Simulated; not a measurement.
Crystal: CrBr2.

```
Br Cr
1.0
     3.74467   -1.83106    0.00000
     3.74467    1.83106    0.00000
    -0.72685    0.00000    6.46595
Br Cr
2 1
Direct
  0.35423 0.35423 0.76677
  0.64577 0.64577 0.23323
  0.00000 0.00000 0.00000
```

The cell is a database's computed one.

Alike in all runs: program unnamed; functional PBEsol; potentials or basis built-in PAW; cutoff 420 eV (not typed: the program's choice for these potentials); k mesh 8 × 8 × 4; occupations fermi-dirac, width 0.05 eV.

Starts and where they ended:

| start | free energy over the lowest (meV/atom) | net moment (μB) | site or absolute moments (μB) | gap |
| --- | --- | --- | --- | --- |
| no spin polarisation | 759.1 | - | - | none (metal or under the smearing width) |
| collinear spin, ferromagnetic start of up to 3 μB | 0.0 | 4.00 | Br -0.02; Cr +3.50 | 0.40 eV |
| collinear spin, ferromagnetic start of up to 4.5 μB | 0.0 | 4.00 | Br -0.02; Cr +3.50 | 0.40 eV |
| collinear spin, random start of up to 0.36 μB | 0.0 | 4.00 | Br -0.02; Cr +3.50 | 0.40 eV |

Allowing spin polarisation gains 759 meV/atom. A still lower state may exist.

Caveats: semilocal functionals often make such compounds metallic where correlation or magnetic order opens a gap, which also shifts bond lengths (some runs).

Cost: 4 timed runs behind this (PBEsol single point; inputs of 3 atoms) took 3.5 to 10 s of wall time each, on 2 threads of Arm Neoverse V2. Launch command: `dft run input.yaml --threads 2 --pin off --max-ram 5632MiB --backend cpu --events-out ev --progress --plain --runs-dir out`. The hosts were shared with other jobs. The program was a development build.
